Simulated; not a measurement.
LaTe2:

```
CELL_PARAMETERS angstrom
4.55600 0.00000 0.00000
0.00000 4.55600 0.00000
0.00000 0.00000 9.17600
ATOMIC_POSITIONS crystal
La 0.00000 0.50000 0.72500
La 0.50000 0.00000 0.27500
Te 0.00000 0.50000 0.36200
Te 0.50000 0.00000 0.63800
Te 0.50000 0.50000 0.00000
Te 0.00000 0.00000 0.00000
```

* Program: an electronic-structure code
* Task: relaxation of cell and atoms
* Functional: PBEsol
* Potentials or basis: built-in PAW
* Cutoff: 420 eV (not typed: the program's choice for these potentials)
* k mesh: 6 × 6 × 3
* Occupations: fermi-dirac, width 0.05 eV
* Spin: no spin polarisation

At the start: volume 31.74 Å³/atom.

**Question.** How do energy, volume and symmetry change on relaxing?

**Answer.** It ends after 5 steps and the volume is 30.68 Å³/atom (-3.4 %); space group P4/nmm (No. 129, to 0.05 Å).

The path:
| step | energy change (eV) | largest force (eV/Å) | volume (Å³) |
| --- | --- | --- | --- |
| 1 | 0.0000 | 0.1164 | 190.47 |
| 2 | -0.0268 | 0.0949 | 180.17 |
| 3 | -0.0451 | 0.0039 | 184.29 |
| 4 | -0.0452 | 0.0009 | 184.07 |
| 5 | -0.0444 | 0.0009 | 184.07 |

Final structure:
```xyz
6
Lattice="4.4972 0.0000 0.0000 0.0000 4.4972 0.0000 0.0000 0.0000 9.1011" Properties=species:S:1:pos:R:3 pbc="T T T"
La    0.0000    2.2486    6.6116
La    2.2486    0.0000    2.4895
Te    0.0000    2.2486    3.3223
Te    2.2486    0.0000    5.7788
Te    2.2486    2.2486    0.0000
Te    0.0000    0.0000    0.0000
```

Caveat: the plane-wave basis is chosen anew once the cell has moved, so the energies of steps on either side of that aren't comparable; the PAW data sets come from PBE, with cores solved anew for the run's functional, which leaves a small shift of forces and pressure.

Time and hardware: the PBEsol cell relaxation behind this (6 atoms in its input) took 10 s (wall time) on 2 threads of AMD EPYC 9R05 (Zen 5), with a peak memory of 0.66 GiB. The command was `dft run input.yaml --threads 2 --pin off --max-ram 5632MiB --backend cpu --events-out ev --progress --plain --runs-dir out`. The host was shared, so the time is rough. The program was a development build.
